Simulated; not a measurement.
CuO:

```xyz
4
Lattice="2.3056 -1.7296 0.0728 2.3158 1.7435 0.0481 -0.7081 -0.0390 5.1291" Properties=species:S:1:pos:R:3 pbc="T T T"
Cu    1.1008    0.8093    0.3341
Cu    1.1067   -0.5643    2.4735
O     1.8111   -0.4788    1.4095
O     1.8512    0.1962    3.6580
```

Base run:

- Program: an electronic-structure code
- Functional: PBE
- Potentials or basis: built-in PAW
- Cutoff: 500 eV
- Density cutoff: 2000 eV
- k mesh: 10 × 10 × 5
- Occupations: fermi-dirac, width 0.05 eV
- Spin: no spin polarisation

Its results: band gap on the k mesh none (metal or under the smearing width); pressure 96.8 GPa; largest force 41.826 eV/Å.

**Question.** The run is repeated on the same cell with these changes: potentials or basis from built-in PAW to JTH PAW; cutoff from 500 eV to 1380 eV (not typed: the program's choice for these potentials). What comes out?

**Answer.** Band gap on the k mesh none (metal or under the smearing width); pressure 97.7 GPa; largest force 41.793 eV/Å.

Caveats: the pressure on the cell as given is tens of GPa; the run has no spin polarisation; semilocal functionals often make such compounds metallic where correlation or magnetic order opens a gap, which also shifts bond lengths; forces of over 1 eV/Å show positions far from the minimum, so gaps and moduli don't describe the material at rest.

Wall times with 4 atoms in the input: PBE single point, 17 s; PBE band structure, 92 s. They ran on 2 threads of Arm Neoverse V2. Launch command: `dft run input.yaml --threads 2 --pin off --max-ram 5632MiB --backend cpu --events-out ev --progress --plain --runs-dir out`. Each time covers all that its run computed. The hosts were shared, and the program was a development build.
